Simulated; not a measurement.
Two states of GdNi5

```xyz
6
Lattice="4.9684 0.0000 0.0000 -2.4842 4.3028 0.0000 0.0000 0.0000 4.0130" Properties=species:S:1:pos:R:3 pbc="T T T"
Ni   -0.0002    2.8687    0.0000
Ni    2.4840    1.4341    0.0000
Gd    0.0000    0.0000    0.0000
Ni    2.4842    0.0000    2.0065
Ni    1.2421    2.1514    2.0065
Ni   -1.2421    2.1514    2.0065
```

Method: PBE, with U_eff = 7.46 eV on Gd f (atomic projectors); PAW, plane waves to 420 eV, 6×6×6 Γ-centred mesh, fermi-dirac occupations (width 0.1 eV), atoms fixed.

State A: no moments (no spin polarisation). State B: Ni1 down, Ni2 down, Gd3 up, Ni4 down, Ni5 down, Ni6 down (collinear spin).

Question: Which state is lower, and how do they differ?

Answer: State B is lower by 1516.1 meV an atom at zero smearing; in free energy at this smearing B lies -1507.0 meV an atom from A.

```
state  free energy (meV/atom)  largest moment in a small sphere (μB)  net moment (μB/cell)  gap on mesh (eV)  pressure (GPa)  largest force (eV/Å)
    A                  1507.0                                   0.00                  0.00             metal            -1.7                  0.02
    B                     0.0                                   7.09                  5.57             metal            -4.2                  0.00
```

Origin: a database entry at a rescaled volume. Caveats: open f shell without moments.

Cost: of two timed runs behind this (inputs of 6 atoms), the shorter took 2.2 min of wall time and the longer 3.4 min, on one thread of Arm Neoverse V1. Launch command: `dft run input.yaml --threads 1 --pin off --max-ram 2560MiB --backend cpu --events-out ev --progress --plain --runs-dir out`. The hosts were shared with other jobs. The program was a development build.
